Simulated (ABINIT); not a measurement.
Runs of ABINIT 10.8.3 (patched build) on NbB2. Symmetry: P6/mmm, No. 191, hexagonal system. Conventional cell: a = 3.086 Å, b = 3.086 Å, c = 3.306 Å, α = 90.00°, β = 90.00°, γ = 120.00°. Nb (site symmetry 6/mmm) has 12 B at 2.43 Å as nearest neighbours. B (site symmetry -6m2) is surrounded by 3 B at 1.78 Å. 

```tsv
task	level	potentials or basis	spin	k mesh	cutoff (eV)	fine-grid cutoff	dispersion computed by	mesh quality	gap on the mesh (eV)	pressure (GPa)	V0 of scaled cells (Å³/atom)	B0 (GPa)
single point	LDA	JTH PAW LDA v2.0	off	4 × 4 × 3	408	816.342 eV	-	coarse	none	-	-	-
equation of state	RPBE+D4	JTH PAW PBE v2.0	off	10 × 10 × 8	435	870.764 eV	dftd4 4.3.1	not flagged	-	-	8.91	306
band structure	BLYP	JTH PAW PBE v2.0	off	10 × 10 × 8	435	870.764 eV	-	not flagged	none	14.6	-	-
band structure	PBE	JTH PAW PBE v2.0	SOC, no magnetisation	10 × 10 × 8	435	870.764 eV	-	not flagged	none	5.8	-	-
band structure	PBE	PseudoDojo NC SR PBE v0.5 standard	off	10 × 10 × 8	1116	-	-	not flagged	none	(b)	-	-
single point	r2SCAN	JTH PAW PBE v2.0	off	8 × 8 × 6	517	1034.03 eV	-	not flagged	none	4.5	-	-
equation of state	PBE	JTH PAW PBE v2.0	off	10 × 10 × 8	435	870.764 eV	-	not flagged	-	-	9.28	288
equation of state	PBEsol	JTH PAW PBE v2.0	off	10 × 10 × 8	435	870.764 eV	-	not flagged	-	-	(a)	302
```

Alike in all rows: cell as given; smearing fermi-dirac 0.05 eV.

Q: Fill in the values left out.

A: (a) 9.11; (b) 6.4.

Caveats: some runs use coarse meshes; the atomic spheres overlap (some runs); the PAW data sets were made with another functional, which shifts forces and pressure a little (some runs); pressures at fixed basis lie under the slope of the energies (some runs); the cell was scaled at fixed shape and fractional positions, which overstates the stiffness of a crystal with free parameters, most of all of layers and chains (some runs).

A k mesh can miss the band edges, and rows without SOC leave out spin-orbit coupling on Nb.

A gap of «none» marks a metal or a gap under the smearing width.

Timing: 8 timed runs behind this (inputs of 3 atoms) took 3.2 s to 2.6 min of wall time each (median 1.8 min), on one thread of Arm Neoverse V1 or Arm Neoverse V2. For example: LDA single point, 3.2 s; BLYP band structure, 38 s; PBE equation of state, 94 s; PBE band structure, 2.1 min; PBEsol equation of state, 2.4 min; RPBE+D4 equation of state, 2.6 min. Each time covers all that its run computed. The hosts were shared with other jobs, which can slow a run.
